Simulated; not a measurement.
Runs of the program on EuS. It takes space group Fm-3m (No. 225, cubic). The conventional cell has a = 5.957 Å, b = 5.957 Å, c = 5.957 Å, α = 90.00°, β = 90.00°, γ = 90.00°. Around Eu (site symmetry m-3m) lie 6 S at 2.98 Å. Around S (site symmetry m-3m) lie 6 Eu at 2.98 Å.

```tsv
task	level	potentials or basis	U	cell	cutoff (eV)	points for each segment of the path	hubbard projectors	double counting	gap on the mesh (eV)	pressure (GPa)	moment (μB)	relaxed volume (Å³/atom)
band structure	LDA+U	built-in PAW	Eu f U = 4 eV	as given	420	14	ortho-atomic (the default)	fll (the default)	(a)	-4.8	7.00	-
relaxation of cell and atoms	SVWN5	built-in PAW	-	relaxed	420	-	-	-	none	0.0	6.87	22.59
band structure	LDA	JTH PAW LDA	-	as given	750	14	-	-	none	(b)	6.94	-
density of states	r2SCAN	built-in PAW	-	as given	500	-	-	-	none	(c)	6.99	-
band structure	RPBE	built-in PAW	-	as given	420	14	-	-	none	-0.2	6.99	-
relaxation of cell and atoms	BLYP+D3(BJ)	built-in PAW	-	relaxed	420	-	-	-	-	0.0	6.94	24.19
```

Alike in all rows: spin collinear, ferromagnetic start; k mesh 8 × 8 × 8; smearing fermi-dirac 0.05 eV.

Question: Estimate the missing entries.

Answer: (a) 0.07; (b) -8.1; (c) -2.1.

Caveats: spin-orbit coupling is left out, which moves the levels of the heavy elements; a cell with one magnetic atom can't hold antiferromagnetic order, which such compounds often take; the PAW data sets come from PBE, with cores solved anew for the run's functional, which leaves a small shift of forces and pressure (some runs); without U or exact exchange the f levels are misplaced, which can close gaps and shift moments and volumes (some runs); the magnetic or orbital state may not be the lowest (some runs); the plane-wave basis is chosen anew once the cell has moved, so the energies of steps on either side of that aren't comparable (some runs); the volume moved by -15 % from the deposited cell, more than functionals usually miss (some runs).

A k mesh can miss the band edges, and the runs leave out spin-orbit coupling on Eu.

A gap of «none» marks a metal or a gap under the smearing width.

Runs at the PBE level aren't shown here.

Timing: 6 timed runs behind this (inputs of 2 atoms) took 5.8 to 13 s of wall time each (median 11 s), on 2 threads of Arm Neoverse V1. Of these: RPBE band structure, 5.8 s; BLYP+D3(BJ) cell relaxation, 10 s; SVWN5 cell relaxation, 11 s; LDA+U band structure, 11 s; LDA band structure, 12 s. Launch command: `dft run input.yaml --threads 2 --pin off --max-ram 5120MiB --backend cpu --events-out ev --progress --plain --runs-dir out`. This isn't a like-for-like benchmark. The hosts were shared with other jobs. The program was a development build.
